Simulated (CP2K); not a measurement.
## In2Te3 under changes of volume

One of the cells (38.702 Å³/atom); the others are scaled copies at fixed shape and fractional positions:

```
Te In
1.0
     4.47418    0.00000    0.00000
     0.00000    6.44872    0.00000
    -2.23709    3.22436    6.70678
Te In
3 2
Direct
  0.65245 0.32412 0.30490
  0.00000 0.02682 0.00000
  0.34755 0.62902 0.69510
  0.16131 0.59864 0.32261
  0.83869 0.92125 0.67739
```

The cell is a database's computed one.

* Program: CP2K 2026.2
* Functional: PBE
* Potentials or basis: POTENTIAL_UZH Te GTH-PBE-q6, In GTH-PBE-q13; TZVP-MOLOPT-PBE-GTH basis
* Density cutoff: 6123 eV
* k mesh: 6 × 6 × 6
* Occupations: fermi-dirac, width 0.05 eV
* Spin: no spin polarisation

```csv
volume (Å³/atom),energy over the lowest point (meV/atom),pressure (GPa),largest force (eV/Å)
36.380,21.47,2.8,0.621
37.154,?,?,?
37.928,3.15,1.0,0.286
38.702,0.00,0.3,0.140
39.476,0.25,-0.4,0.034
40.250,3.54,-1.0,0.120
41.024,9.54,-1.5,0.235
```

What does the run at 37.154 Å³/atom give?

Energy over the lowest point 10.16 meV/atom; pressure 1.9 GPa; largest force 0.446 eV/Å.

Worked out: A Birch-Murnaghan fit of order 3 (a polynomial in V^(-2/3)) to the other rows has its minimum at 39.02 Å³/atom with B0 = V·E''(V) = 34 GPa and B' = 4.9 at fixed shape and positions, which overstates the stiffness. It gives 10.15 meV/atom at 37.154 Å³/atom, against the run's 10.16, and -dE/dV = 1.9 GPa, against 1.9.

Energies are extrapolated to zero smearing.

Caveats: with these potentials and basis sets, volumes of gold and of layered tellurides can stand 1.5 % and more from those of plane-wave programs; the basis of atomic orbitals isn't converged, which shifts pressures, moduli and gaps.

Run times: 7 timed runs behind this (PBE single point; inputs of 5 atoms) needed 44 to 61 s of wall time each (median 49 s), on 3 MPI ranks of AMD EPYC 7R43 (Zen 3). Launch command: `OMP_NUM_THREADS=1 mpirun -n 3 cp2k.psmp -i in2te3_eos.inp -o in2te3_eos.out`. The hosts were shared with other jobs.
